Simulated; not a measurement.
# CsK₂SbF₆: what symmetry allows forces and stress to be

```
CELL_PARAMETERS angstrom
0.00000 4.84024 4.84024
4.84024 0.00000 4.84024
5.23978 5.23978 -0.39954
ATOMIC_POSITIONS crystal
K 0.76264 0.76264 0.71207
K 0.23736 0.23736 0.28793
Cs 0.50000 0.50000 0.50000
Sb 0.00000 0.00000 0.00000
F 0.80538 0.25168 0.20304
F 0.19462 0.26010 0.79696
F 0.26010 0.74832 0.79696
F 0.25168 0.73990 0.20304
F 0.74832 0.19462 0.79696
F 0.73990 0.80538 0.20304
```

These are results of DFT PBE, scalar-relativistic, plane waves, PAW, not measurements.

Settings: cutoff 420 eV, Γ-centred mesh 4×4×4 on the computed 10-atom cell, Gaussian smearing of 0.02 eV; no spin polarisation.

This distorted cell has space group R32, with 6 operations.

Question: Without a calculation: in which directions can each atom feel a force?

Answer: A force must be left unchanged by every operation that keeps its atom in place, so it lies in the space that those operations leave fixed. Atoms that the group maps onto each other feel forces of one size.
```
atom site symmetry operations at the site equivalent to atom allowed force (Cartesian)
  K1             3.                       3                   1  along (0.58, 0.58, -0.58)
  K2             3.                       3                   1  along (0.58, 0.58, -0.58)
 Cs3             32                       6                   3                       none
 Sb4             32                       6                   4                       none
  F5              1                       1                   5              any direction
  F6              1                       1                   5              any direction
  F7              1                       1                   5              any direction
  F8              1                       1                   5              any direction
  F9              1                       1                   5              any direction
 F10              1                       1                   5              any direction
```

That leaves 4 independent force components of 30. A relaxation in this cell that keeps the symmetry moves the atoms in these directions alone.

Question: And the stress tensor?

Answer: It must be invariant under the point group, which leaves 2 independent components: xx = yy, xx = zz, yy = zz, yz = xz. Further linear relations between components hold in this frame.

Question: Do the computed values obey this?

Answer: Yes. Forces (eV/Å):
```
K1   0.236  0.236 -0.236
K2  -0.236 -0.236  0.236
Cs3  0.000  0.000  0.000
Sb4  0.000  0.000  0.000
F5  -0.811  0.220 -0.243
F6  -0.243 -0.220 -0.811
F7   0.811 -0.243  0.220
F8   0.243 -0.811 -0.220
F9  -0.220  0.811  0.243
F10  0.220  0.243  0.811
```

Stress (GPa, compression positive, xx yy zz yz xz xy): -2.18 -2.18 -2.18 -0.09 -0.09 0.09. The program imposes the same operations on density, forces and stress, so this confirms the analysis and is no independent test of the calculation.

Cost: the PBE single point behind this (10 atoms in its input) took 14 s on 2 threads (processor not recorded). Launch command: `dft run input.yaml --threads 2 --pin off --max-ram 2662MiB --backend cpu --events-out ev --progress --plain --runs-dir out`. The program was a development build.
